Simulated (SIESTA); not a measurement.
Crystal: CdAs2.

```xyz
6
Lattice="-4.0191 4.0191 2.3628 4.0191 -4.0191 2.3628 4.0191 4.0191 -2.3628" Properties=species:S:1:pos:R:3 pbc="T T T"
Cd    0.0000    0.0000    0.0000
Cd    0.0000    4.0191    1.1814
As    2.0095    0.4960    1.7721
As    0.4960    2.0095    2.9535
As    2.0095    3.5231   -0.5907
As    3.5231    2.0095    0.5907
```

The cell is a database's computed one.

Base run:

- Program: SIESTA 5.4.2
- Functional: PBEsol
- Potentials or basis: PseudoDojo 0.4 standard (PBEsol files)
- Basis: DZP (energy shift 0.003 Ry; two zetas on semicore shells)
- Grid cutoff: 800 Ry
- Energy shift: 0.003 Ry
- k mesh: 7 × 7 × 7
- Occupations: fermi-dirac, width 0.05 eV
- Spin: no spin polarisation

Its results: band gap on the k mesh 0.29 eV, indirect (least direct gap 1.11 eV); pressure -0.1 GPa; largest force 0.520 eV/Å.

Question: The run is repeated on the same cell with these changes: functional from PBEsol to LDA; potentials or basis from PseudoDojo 0.4 standard (PBEsol files) to PseudoDojo 0.4 standard (LDA files). What comes out?

Answer: Band gap on the k mesh 0.21 eV, indirect (least direct gap 1.02 eV); pressure -1.9 GPa; largest force 0.427 eV/Å.

Caveats: the basis of atomic orbitals isn't converged, which shifts pressures, moduli and gaps.

Wall-clock times with 6 atoms in the input: PBEsol band structure, 2.5 min; LDA band structure, 2.6 min. They ran on one thread of Arm Neoverse V2. Launch command of the longer: `siesta CdAs2.fdf > CdAs2.out 2>&1`. Each time covers all that its run computed. The hosts were shared with other jobs.
